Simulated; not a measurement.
## CH₂Cl₂ on several surfaces: where does it stick?

Plane-wave DFT, PBE+D3(BJ), scalar-relativistic PAW potentials, cutoff 420 eV, no spin-orbit coupling; no spin polarisation. One CH₂Cl₂ on the relaxed slab of each surface, relaxed from 2 to 3 starts; the lowest end is kept. E_ads counts from the clean slab and the free molecule, negative is bound, no zero-point or thermal terms.

| surface | area per molecule (Å²) | slab thickness (Å) |
| --- | --- | --- |
| Cu (Fm-3m)(100), top plane Cu | 25 | 5.3 |
| MoS₂ (R3m)(001), top plane S | 34 | 3.1 |
| Nb (Im-3m)(100), top plane Nb | 43 | 4.9 |

**Question.** Order the surfaces by binding, and say what becomes of the molecule.

**Answer.**
```tsv
surface	E_ads (eV)	ends as	lowest atom over the slab (Å)
Nb (Im-3m)(100), top plane Nb	-7.82	Cl + Cl + H₂C	0.55
Cu (Fm-3m)(100), top plane Cu	-0.66	one piece	2.21
MoS₂ (R3m)(001), top plane S	-0.44	one piece	2.35
```

**Question.** What does that mean for selective growth or etching at 400 K?

**Answer.** Where it stays in one piece the residence time is τ = 10⁻¹³ s × exp(−E_ads/k_BT): Cu (Fm-3m)(100), top plane Cu 10^-5 s, MoS₂ (R3m)(001), top plane S 10^-7 s. Where it came apart without a barrier in the relaxation, the energy is that of a reaction, and the way back is recombination. The spread of 7.38 eV between the strongest and the weakest surface is 214 k_BT, which favours Nb (Im-3m)(100), top plane Nb. Selectivity in a process also hangs on barriers, coverage, defects and the groups that really cover the surface; few starts were tried, so lower ends can exist.

Slabs are thin, meshes coarse (errors of a tenth or two of an eV), and their faces ideal or simply closed, not reconstructed as in a reactor.

Cost: about 450 core-minutes for the runs cited, on Intel Xeon Platinum 8488C (Sapphire Rapids), Arm Neoverse V2, Intel Xeon Platinum 8259CL (Skylake/Cascade Lake) (shared hosts).